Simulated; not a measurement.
CdTe with Hg replacing Cd — gradients around a point defect

Defect: Hg replacing Cd, neutral cell, 54 atoms; a supercell of CdTe (zinc blende type, F-43m) built from an entry of the Crystallography Open Database (COD), with the ions relaxed around the defect (PBE).

```cif
data_Cd26HgTe27
_symmetry_space_group_name_H-M 'F-43m'
_symmetry_Int_Tables_number 216
_cell_length_a 18.8400
_cell_length_b 18.8400
_cell_length_c 18.8400
_cell_angle_alpha 90.000
_cell_angle_beta 90.000
_cell_angle_gamma 90.000
loop_
_atom_site_label
_atom_site_type_symbol
_atom_site_symmetry_multiplicity
_atom_site_Wyckoff_symbol
_atom_site_fract_x
_atom_site_fract_y
_atom_site_fract_z
Hg Hg 4 a 0.0000 0.0000 0.0000
Cd2 Cd 48 h 0.1667 0.0002 0.1667
Cd5 Cd 16 e 0.3334 0.8334 0.1666
Cd9 Cd 16 e 0.6667 0.6667 0.3333
Cd15 Cd 24 f 0.5000 0.6667 0.5000
Te28 Te 16 e 0.0838 0.9162 0.0838
Te29 Te 24 g 0.2500 0.9166 0.2500
Te33 Te 48 h 0.5833 0.7500 0.4167
Te41 Te 16 e 0.4167 0.5833 0.4167
Te54 Te 4 c 0.7500 0.2500 0.7500
```

One atom of each set is listed; the run and its k-mesh use a cell of 54 atoms with edges of 13.32, 13.32, 13.32 Å.

All values are calculated (DFT, PBE, plane waves and PAW (field gradients read without the response of the frozen cores, which leaves them typically 4 to 6 % off), scalar-relativistic, 420 eV cutoff, Γ-centred 2×2×2 k-points, Fermi–Dirac smearing 0.01 eV), not measured.

V_zz is the principal component of the electric field gradient with the largest magnitude, η = (V_xx − V_yy)/V_zz and C_Q = eQV_zz/h.

Moments used: Q(201Hg) = 387.0 mb. A dash for C_Q marks nuclei without such a moment.

**Question.** List the sites by distance from the defect with their parameters.

**Answer.** The run is not spin-polarised.

```csv
site,atoms alike,distance (Å),to the next image (Å),V_zz (10²¹ V/m²),η,C_Q (MHz)
Hg,1,0.00,13.32,0.00,–,0
Te28,4,2.73,11.20,6.75,0.00,–
Cd2,12,4.44,8.88,0.14,0.40,–
Te33,12,5.21,9.29,0.072,0.21,–
Cd15,6,6.28,9.93,-0.006,0.06,–
Te29,6,6.84,6.84,-0.048,0.04,–
Cd9,4,7.69,7.69,0.005,0.00,–
Cd5,4,7.69,7.69,-0.013,0.00,–
Te54,1,8.16,8.16,0.00,–,–
Te41,4,8.16,8.16,-0.019,0.00,–
```

In the pure host every site is cubic and has no gradient, so all of these come from the defect and its images; values under about 0.05 can also be noise of the relaxation.

The impurity has 4 Te at 2.73 Å.

The defect repeats with the cell of 54 atoms, so it feels its images. Te29, Cd9, Cd5, Te54 and Te41 lie about as near to a second image as to the first, so V_zz and η there (zeros too) aren't those beside a lone defect. The relaxation keeps the site symmetry -43m of the start, so the impurity can't leave its site; a start off the site could end lower. Without spin–orbit coupling the gradients at and beside Hg and Te can be off by some per cent, at some sites by more. With a gap of 1.0 eV on this mesh, small gradients can still move by 0.1 × 10²¹ V/m² or more as the k-mesh gets denser. The cell keeps the host's lattice, and with the defect in it the PBE pressure is 8 GPa.

The relaxation (3 steps) took 4.2 min of wall time (15 min of CPU time) and 6 GiB at its peak, on 4 threads of Intel Xeon Platinum 8259CL CPU @ 2.50GHz (Skylake/Cascade Lake) (x86_64; 16 cores open to the job, memory cap 8.0 GiB, no GPU), a shared host with a load of 0.6 a core.
